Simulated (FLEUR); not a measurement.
# NaBi (P4/mmm) in FLEUR: a series of runs, part 2 of 2

FLEUR MaX-R8.1 (later development tree). Earlier steps stand in the parts before.

## Step 3: Band structure, PBEsol

Changes to inp.xml since step 2:

```diff
@@ -9,3 +9,3 @@
       <coreElectrons ctail="T" frcor="F" kcrel="0" coretail_lmax="0"/>
-      <xcFunctional name="pbe" relativisticCorrections="F"/>
+      <xcFunctional name="PBEs" relativisticCorrections="F"/>
       <magnetism jspins="1"/>
```

crystal.txt reads:

```
NaBi
&input cartesian=F /
3.4052036200  0.0000000000  0.0000000000
0.0000000000  3.4052036200  0.0000000000
0.0000000000  0.0000000000  4.8671386200
1.8897261246
1.0 1.0 1.0

2
83 0.0000000000  0.0000000000  0.0000000000
11 0.5000000000  0.5000000000  0.5000000000

&kpt div1=8 div2=8 div3=6 gamma=T /
```

Changes to inp.xml (bands) since step 2:

```diff
@@ -9,3 +9,3 @@
       <coreElectrons ctail="T" frcor="F" kcrel="0" coretail_lmax="0"/>
-      <xcFunctional name="pbe" relativisticCorrections="F"/>
+      <xcFunctional name="PBEs" relativisticCorrections="F"/>
       <magnetism jspins="1"/>
```

Potentials or basis: all-electron, FLAPW.

Run with:

```sh
$ inpgen -f crystal.txt -profile fastHighL
$ # inp.xml edited to the form shown
$ fleur_MPI
$ fleur_MPI   # second run, on inp.xml (bands)
```

The program printed:

```text
Welcome to FLEUR        (www.flapw.de)
      MaX-Release 8.1          (www.max-centre.eu)

 ========== k-point set info ==========
 Selected k-point list: default-1
 k-point list type: mesh
 8 x 8 x 6
 Number of k points: 60

 ------------Calculation Setup---------------------------
 Number of MPI-tasks      :            1
 Number of PE/node        :            1
 Number of OMP-threads    :            1
 Most efficient MPI parallelization for:
           1           2           3           4           5           6          10          12          15          20          30          60
 Additional eigenvalue parallelization possible
 Number of basis functions:          526
 Approximate size of matrices (H+S) per k-point:         0.004 GB
 --------------------------------------------------------
 Iteration:     1   Distance:       9.04270905 me/bohr^3
 Iteration:     2   Distance:       8.52442784 me/bohr^3
 Iteration:     3   Distance:       2.43209828 me/bohr^3
 Iteration:     4   Distance:       0.20920167 me/bohr^3
 Iteration:     5   Distance:       0.20071961 me/bohr^3
 Iteration:     6   Distance:       0.06175583 me/bohr^3
 Iteration:     7   Distance:       0.01276253 me/bohr^3
 Iteration:     8   Distance:       0.01172220 me/bohr^3
 Iteration:     9   Distance:       0.00206226 me/bohr^3
 Iteration:    10   Distance:       0.00037861 me/bohr^3
 Iteration:    11   Distance:       0.00021871 me/bohr^3
 Iteration:    12   Distance:       0.00006280 me/bohr^3
 Iteration:    13   Distance:       0.00001228 me/bohr^3
 Iteration:    14   Distance:       0.00000429 me/bohr^3

 ********************************************************************
 Run finished successfully
 Stop message:
   all done
 ********************************************************************
```

output (bands):

```text
Welcome to FLEUR        (www.flapw.de)
      MaX-Release 8.1          (www.max-centre.eu)

 ========== k-point set info ==========
 Selected k-point list: path-1
 k-point list type: path
 Number of k points: 60

 ------------Calculation Setup---------------------------
 Number of MPI-tasks      :            1
 Number of PE/node        :            1
 Number of OMP-threads    :            1
 Most efficient MPI parallelization for:
           1           2           3           4           5           6          10          12          15          20          30          60
 Additional eigenvalue parallelization possible
 Number of basis functions:          530
 Approximate size of matrices (H+S) per k-point:         0.004 GB
 --------------------------------------------------------
 Fermi energy correction for metals:
 Fermi energy in bands.* files may not be consistent with last density.
 Please correct it manually (e.g. in band.gnu file).

 Note: Band structure data (together with different weights) is also stored in the banddos.hdf file.
       A convenient way of extracting and plotting the data from that file is by making use of the

 ********************************************************************
 Run finished successfully
 Stop message:
   Charge density postprocessing done.
 ********************************************************************
```

out.xml (last iteration):

```text
<iteration numberForCurrentRun="   14" overallNumber="   14">
         <energyParameters units="Htr">
            <atomicEP atomType="1" spin="1" branch="6s" branchLowest="-5.44" branchHighest="0.33" value="-0.2155434720"/>
            <atomicEP atomType="1" spin="1" branch="6p" branchLowest="-3.16" branchHighest="1.17" value="0.1054267574"/>
            <atomicEP atomType="1" spin="1" branch="5d" branchLowest="-15.40" branchHighest="-0.59" value="-0.5990685678"/>
            <atomicEP atomType="1" spin="1" branch="5f" branchLowest="-5.25" branchHighest="1.67" value="0.4591639975"/>
            <loAtomicEP atomType="1" spin="1" branch="5p" branchLowest="-24.62" branchHighest="-3.16" value="-3.2331209520"/>
            <loAtomicEP atomType="1" spin="1" branch="5p" branchLowest="-24.62" branchHighest="-3.16" value="-3.2331209520"/>
            <loAtomicEP atomType="1" spin="1" branch="6s" branchLowest="-5.44" branchHighest="0.33" value="-0.2155434720"/>
            <loAtomicEP atomType="1" spin="1" branch="5d" branchLowest="-15.40" branchHighest="-0.59" value="-0.6358329028"/>
            <loAtomicEP atomType="1" spin="1" branch="5f" branchLowest="-5.25" branchHighest="1.67" value="0.4591485119"/>
            <atomicEP atomType="2" spin="1" branch="3s" branchLowest="-1.73" branchHighest="1.33" value="0.2390562745"/>
            <atomicEP atomType="2" spin="1" branch="2p" branchLowest="-9.99" branchHighest="-0.70" value="-0.7073202507"/>
            <atomicEP atomType="2" spin="1" branch="3d" branchLowest="-9.99" branchHighest="1.80" value="0.4956962588"/>
            <atomicEP atomType="2" spin="1" branch="4f" branchLowest="-9.99" branchHighest="3.11" value="0.6589934974"/>
            <loAtomicEP atomType="2" spin="1" branch="2s" branchLowest="-37.54" branchHighest="-1.73" value="-1.7352106422"/>
            <heloAtomicEP atomType="2" spin="1" branch="3p" branchLowest="1.13" branchHighest="1.13" value="1.1338140884"/>
            <heloAtomicEP atomType="2" spin="1" branch="3p" branchLowest="1.13" branchHighest="1.13" value="1.1338140884"/>
            <loAtomicEP atomType="2" spin="1" branch="3d" branchLowest="-9.99" branchHighest="1.80" value="0.4956966475"/>
            <loAtomicEP atomType="2" spin="1" branch="4f" branchLowest="-9.99" branchHighest="3.11" value="0.6589960943"/>
         </energyParameters>
         <eigenvalues>
            <eigenvaluesAt spin="1" ikpt="1" k_x="0.00000000" k_y="0.00000000" k_z="0.00000000">
                      -3.1609871183       -3.1609871183       -3.1577574873       -1.7353092518       -0.7093562645
                      -0.7090405445       -0.7090405445       -0.6474731335       -0.6404709394       -0.6400075449
                      -0.6384329966       -0.6384329966       -0.2551768902        0.1103622636        0.1999731055
                       0.2923283507        0.2923283507        0.4118684380        0.4326450795        0.5993786191
                       0.6104481250        0.6487135330        0.6487135330        0.6495735861
            </eigenvaluesAt>
            <eigenvaluesAt spin="1" ikpt="2" k_x="0.00000000" k_y="0.00000000" k_z="0.16666667">
                      -3.1609871119       -3.1609871119       -3.1577574936       -1.7353091169       -0.7093832936
                      -0.7090470555       -0.7090470555       -0.6474721899       -0.6404336556       -0.6400066231
                      -0.6384293139       -0.6384293139       -0.2535567594        0.0788142813        0.2485399968
                       0.2938444258        0.2938444258        0.4155373818        0.4379102817        0.5667174045
[... 50 lines left out ...]
         <allElectronCharges>
            <spinDependentCharge spin="1" total="94.0000000" interstitial="2.8457412" mtSpheres="91.1542588"/>
            <totalCharge value="94.0000000034"/>
         </allElectronCharges>
         <moessbauerParams unitsHFF="kG" unitsIS="e/bohr^3" unitsEFG="Htr/bohr^2">
            <coreIsomerShift atomType="1" isTotal="3257193.18975">
               <shell n="1" l="0" isomerShift="2668904.31513"/>
               <shell n="2" l="0" isomerShift="415926.01994"/>
               <shell n="2" l="1" isomerShift="34096.26801"/>
               <shell n="3" l="0" isomerShift="96472.32628"/>
               <shell n="3" l="1" isomerShift="8886.27733"/>
               <shell n="4" l="0" isomerShift="25114.54574"/>
               <shell n="3" l="2" isomerShift="0.00372"/>
               <shell n="4" l="1" isomerShift="2288.51652"/>
               <shell n="5" l="0" isomerShift="5504.91604"/>
               <shell n="4" l="2" isomerShift="0.00105"/>
               <shell n="4" l="3" isomerShift="0.00000"/>
            </coreIsomerShift>
            <coreIsomerShift atomType="2" isTotal="823.84273">
               <shell n="1" l="0" isomerShift="823.84273"/>
            </coreIsomerShift>
            <isomerShift atomType="1" nucleusRadius="0.0001402" averageDensity="3257848.02704"/>
            <isomerShift atomType="2" nucleusRadius="0.0000672" averageDensity="874.15564"/>
            <electricFieldGradient atomType="1" VXX="3.32787" VYY="3.32787" VZZ="-6.65574" asymParam="0.00000">
            </electricFieldGradient>
            <electricFieldGradient atomType="2" VXX="0.01776" VYY="0.01776" VZZ="-0.03552" asymParam="0.00000">
            </electricFieldGradient>
         </moessbauerParams>
         <totalEnergy                                    value="   -21737.4713196071" units="Htr">
            <sumOfEigenvalues                            value="   -13457.7447091273">
               <coreElectrons value="-13424.6861411348"/>
               <valenceElectrons value="-33.0585679925"/>
            </sumOfEigenvalues>
            <densityCoulombPotentialIntegral value="-38316.7087643955"/>
            <densityEffectivePotentialIntegral value="-38852.5744851272"/>
            <chargeDenXCDenIntegral value="-406.9046034865"/>
            <FockExchangeEnergyValence value="0.0000000000"/>
            <FockExchangeEnergyCore value="0.0000000000"/>
            <atomTypeDependentContributions atomType="1">
               <electronNucleiInteractionDifferentMTs value="27330.9272188448"/>
               <MadelungTerm value="-39.2187926577"/>
            </atomTypeDependentContributions>
            <atomTypeDependentContributions atomType="2">
               <electronNucleiInteractionDifferentMTs value="194.2043925517"/>
               <MadelungTerm value="-2.6917058686"/>
            </atomTypeDependentContributions>
            <tkbTimesEntropy value="0.0002594678"/>
            <freeEnergy value="-21737.4715790749"/>
            <extrapolationTo0K value="-21737.4714493410"/>
         </totalEnergy>
         <densityConvergence units="me/bohr^3">
            <chargeDensity spin="1" distance="0.0000042940"/>
         </densityConvergence>
      </iteration>
```

Wall time 86 s (1 thread of Arm Neoverse V1, shared host); peak memory 0.08 GiB.

Results:

```
Free energy                                           : -591506.7351 eV
Band gap along the path                               : none (metal or under the smearing width)
Valence electrons inside the program's atomic spheres : Bi 18.87; Na 8.28 (radii Bi 2.66, Na 2.66 bohr)
```

Levels at the corners of the path, in eV from the Fermi level:
| point | band 12 | band 13 | band 14 | band 15 | band 16 | band 17 | band 18 | band 19 |
| --- | --- | --- | --- | --- | --- | --- | --- | --- |
| Γ | -22.31 | -11.88 | -1.93 | 0.51 | 3.02 | 3.02 | 6.27 | 6.84 |
| X | -22.26 | -10.30 | -4.25 | -0.24 | 3.08 | 4.62 | 4.63 | 4.70 |
| M | -22.25 | -8.81 | -2.49 | -2.49 | 1.62 | 2.48 | 5.71 | 6.40 |
| Γ | -22.31 | -11.88 | -1.93 | 0.51 | 3.02 | 3.02 | 6.27 | 6.84 |
| Z | -22.31 | -11.69 | -4.14 | 3.19 | 3.19 | 6.20 | 6.50 | 8.02 |
| R | -22.26 | -10.19 | -3.88 | -2.01 | 1.40 | 4.87 | 8.51 | 9.33 |
| A | -22.25 | -8.69 | -2.27 | -2.27 | -0.13 | 3.10 | 3.61 | 3.61 |
| Z | -22.31 | -11.69 | -4.14 | 3.19 | 3.19 | 6.20 | 6.50 | 8.02 |
| X | -22.26 | -10.30 | -4.25 | -0.24 | 3.08 | 4.62 | 4.63 | 4.70 |
| R | -22.26 | -10.19 | -3.88 | -2.01 | 1.40 | 4.87 | 8.51 | 9.33 |
| M | -22.25 | -8.81 | -2.49 | -2.49 | 1.62 | 2.48 | 5.71 | 6.40 |
| A | -22.25 | -8.69 | -2.27 | -2.27 | -0.13 | 3.10 | 3.61 | 3.61 |

Core levels (eV from the Fermi level):
```csv
atom,levels
1 Bi,"1s1/2 -90489.0, 2s1/2 -16240.7, 2p1/2 -15602.8, 2p3/2 -13283.7, 3s1/2 -3916.4, 3p1/2 -3628.5, 3p3/2 -3109.3, 4s1/2 -895.3, 3d3/2 -2638.0, 3d5/2 -2528.0, 4p1/2 -770.2, 4p3/2 -642.1, 5s1/2 -152.9, 4d3/2 -438.8, 4d5/2 -414.9, 4f5/2 -151.0, 4f7/2 -145.5"
2 Na,1s1/2 -1026.5
```

Caveat: spin-orbit coupling is left out, which moves the levels of the heavy elements.

## Step 4: Equation of state, PBEsol, 26.53 Å³/atom (volume scaled by 0.94)

Changes to inp.xml since step 3:

```diff
@@ -24,3 +24,3 @@
       <xi:include xmlns:xi="http://www.w3.org/2001/XInclude" href="sym.xml"> </xi:include>
-      <bulkLattice scale="1.0">
+      <bulkLattice scale="0.9795861087">
          <bravaisMatrix>
```

Run with:

```sh
$ inpgen -f crystal.txt -profile fastHighL
$ # inp.xml edited to the form shown
$ fleur_MPI
```

It took 77 s on 1 thread of Arm Neoverse V1, shared host; peak memory 0.08 GiB.

The run converged. Its results:

* Free energy: -591506.7258 eV
* Band gap on the k mesh: none (metal or under the smearing width)
* Valence electrons inside the program's atomic spheres: Bi 18.91; Na 8.32 (radii Bi 2.66, Na 2.66 bohr)

Caveat: spin-orbit coupling is left out, which moves the levels of the heavy elements.

## Step 5: Equation of state, PBEsol, 27.09 Å³/atom (volume scaled by 0.96)

Changes to inp.xml since step 4:

```diff
@@ -24,3 +24,3 @@
       <xi:include xmlns:xi="http://www.w3.org/2001/XInclude" href="sym.xml"> </xi:include>
-      <bulkLattice scale="0.9795861087">
+      <bulkLattice scale="0.9864848297">
          <bravaisMatrix>
```

Run with:

```sh
$ inpgen -f crystal.txt -profile fastHighL
$ # inp.xml edited to the form shown
$ fleur_MPI
```

It took 74 s on 1 thread of Arm Neoverse V1, shared host; peak memory 0.09 GiB.

The run converged. Its results:

- Free energy: -591506.7341 eV
- Band gap on the k mesh: none (metal or under the smearing width)
- Valence electrons inside the program's atomic spheres: Bi 18.90; Na 8.31 (radii Bi 2.66, Na 2.66 bohr)

Caveat: spin-orbit coupling is left out, which moves the levels of the heavy elements.

## Step 6: Equation of state, PBEsol, 28.22 Å³/atom

Changes to inp.xml since step 5:

```diff
@@ -24,3 +24,3 @@
       <xi:include xmlns:xi="http://www.w3.org/2001/XInclude" href="sym.xml"> </xi:include>
-      <bulkLattice scale="0.9864848297">
+      <bulkLattice scale="1.0000000000">
          <bravaisMatrix>
```

Potentials or basis: all-electron, FLAPW.

Run with:

```sh
$ inpgen -f crystal.txt -profile fastHighL
$ # inp.xml edited to the form shown
$ fleur_MPI
```

Run time: 79 s. Hardware: 1 thread of Arm Neoverse V1, shared host; peak memory 0.09 GiB.

Results (log left out):

| Property | Result |
| --- | --- |
| Free energy | -591506.7351 eV |
| Band gap on the k mesh | none (metal or under the smearing width) |
| Valence electrons inside the program's atomic spheres | Bi 18.87; Na 8.28 (radii Bi 2.66, Na 2.66 bohr) |

Caveat: spin-orbit coupling is left out, which moves the levels of the heavy elements.

## Step 7: Equation of state, PBEsol, 29.35 Å³/atom (volume scaled by 1.04)

Changes to inp.xml since step 6:

```diff
@@ -24,3 +24,3 @@
       <xi:include xmlns:xi="http://www.w3.org/2001/XInclude" href="sym.xml"> </xi:include>
-      <bulkLattice scale="1.0000000000">
+      <bulkLattice scale="1.0131594038">
          <bravaisMatrix>
```

Run with:

```sh
$ inpgen -f crystal.txt -profile fastHighL
$ # inp.xml edited to the form shown
$ fleur_MPI
```

It took 89 s on 1 thread of Arm Neoverse V1, shared host; peak memory 0.09 GiB.

Results (log left out):

- Free energy: -591506.7189 eV
- Band gap on the k mesh: none (metal or under the smearing width)
- Valence electrons inside the program's atomic spheres: Bi 18.85; Na 8.26 (radii Bi 2.66, Na 2.66 bohr)

Caveat: spin-orbit coupling is left out, which moves the levels of the heavy elements.

## Step 8: Equation of state, PBEsol, 29.91 Å³/atom (volume scaled by 1.06)

Changes to inp.xml since step 7:

```diff
@@ -24,3 +24,3 @@
       <xi:include xmlns:xi="http://www.w3.org/2001/XInclude" href="sym.xml"> </xi:include>
-      <bulkLattice scale="1.0131594038">
+      <bulkLattice scale="1.0196128224">
          <bravaisMatrix>
```

Run with:

```sh
$ inpgen -f crystal.txt -profile fastHighL
$ # inp.xml edited to the form shown
$ fleur_MPI
```

Wall time 92 s (1 thread of Arm Neoverse V1, shared host); peak memory 0.09 GiB.

Results (log left out):

| Item | Value |
| --- | --- |
| Free energy | -591506.7053 eV |
| Band gap on the k mesh | none (metal or under the smearing width) |
| Valence electrons inside the program's atomic spheres | Bi 18.84; Na 8.25 (radii Bi 2.66, Na 2.66 bohr) |

Caveat: spin-orbit coupling is left out, which moves the levels of the heavy elements.

## Step 9: Equation of state, PBEsol

Potentials or basis: all-electron, FLAPW.

No new run: the results of the series are fitted here.

What came out:

```
Equilibrium volume                        : 27.70 Å³/atom
Bulk modulus at fixed shape and positions : 33 GPa
Pressure derivative of the bulk modulus   : 4.5 (rough: it moves with the points fitted)
```

Energy against volume, from the lowest point:
```csv
volume (Å³/atom),energy (meV/atom)
26.525,4.65
27.090,0.50
28.218,0.00
29.347,8.14
29.911,14.90
```

Caveat: the cell was scaled at fixed shape and fractional positions, which overstates the stiffness of a crystal with free parameters, most of all of layers and chains; spin-orbit coupling is left out, which moves the levels of the heavy elements.
